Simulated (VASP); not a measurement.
# Find the fault: WS₂, energy to pull the layers apart

WS₂, P6_3/mmc (no. 194), 6 atoms in the cell. PBE with ULG; PAW potentials W_sv, S (PBE set).

The run ends normally, but its results are wrong: separation energy at the given spacing 1.15 in place of 8.51 meV/Å²; stress along the normal 3.089 in place of 2.230 GPa.

The input:

INCAR:
```
SYSTEM = WS2
  ALGO = Normal
  EDIFF = 1E-7
  ENCUT = 520
  GGA = PE
  GGA_COMPAT = .FALSE.
  ISIF = 2
  ISMEAR = 0
  IVDW = 3
  KPAR = 4
  LASPH = .TRUE.
  LCHARG = .FALSE.
  LREAL = .FALSE.
  LWAVE = .FALSE.
  NELM = 150
  PREC = Accurate
  SIGMA = 0.02
  VDW_RADIUS = 4.0
```

KPOINTS.step1:
```
Automatic mesh
0
Gamma
  6 6 2
  0 0 0
```

KPOINTS.step2:
```
Automatic mesh
0
Gamma
  6 6 1
  0 0 0
```

POSCAR.step1:
```
WS2
1.0
    3.1800000000      0.0000000000      0.0000000000
   -1.5900000000      2.7539607840      0.0000000000
    0.0000000000      0.0000000000     12.5000000000
W S
2 4
Direct
    0.6666666670      0.3333333330      0.7500000000
    0.3333333330      0.6666666670      0.2500000000
    0.6666666670      0.3333333330      0.3750000000
    0.3333333330      0.6666666670      0.8750000000
    0.6666666670      0.3333333330      0.1250000000
    0.3333333330      0.6666666670      0.6250000000
```

POSCAR.step2:
```
WS2
1.0
    3.1800000000      0.0000000000      0.0000000000
   -1.5900000000      2.7539607840      0.0000000000
    0.0000000000      0.0000000000     28.5000000000
W S
2 4
Direct
    0.6666666670      0.3333333330      0.6096491230
    0.3333333330      0.6666666670      0.1096491230
    0.6666666670      0.3333333330      0.1644736840
    0.3333333330      0.6666666670      0.6644736840
    0.6666666670      0.3333333330      0.0548245610
    0.3333333330      0.6666666670      0.5548245610
```

Commands (each step's output is kept before the next begins):
```
cat potpaw_PBE.64/W_sv/POTCAR potpaw_PBE.64/S/POTCAR > POTCAR
cp KPOINTS.step1 KPOINTS
cp POSCAR.step1 POSCAR
mpirun -np 4 vasp_std > vasp.out
rm WAVECAR CHG
cp KPOINTS.step2 KPOINTS
cp POSCAR.step2 POSCAR
mpirun -np 4 vasp_std > vasp.out
```

## Answer

Cause: pair cutoff far too short.

Changes that mend it:
```
(all steps)
- VDW_RADIUS = 4.0
+ VDW_RADIUS = 50.0
```

The working inputs serve as the yardstick here. Their own meshes and cutoffs needn't be converged.

Run times: 3 timed runs behind this (inputs of 6 atoms) took 31 s to 27 min of wall time each, on 4 MPI ranks of Intel Xeon 6975P-C (Granite Rapids). The hosts were shared with other jobs.
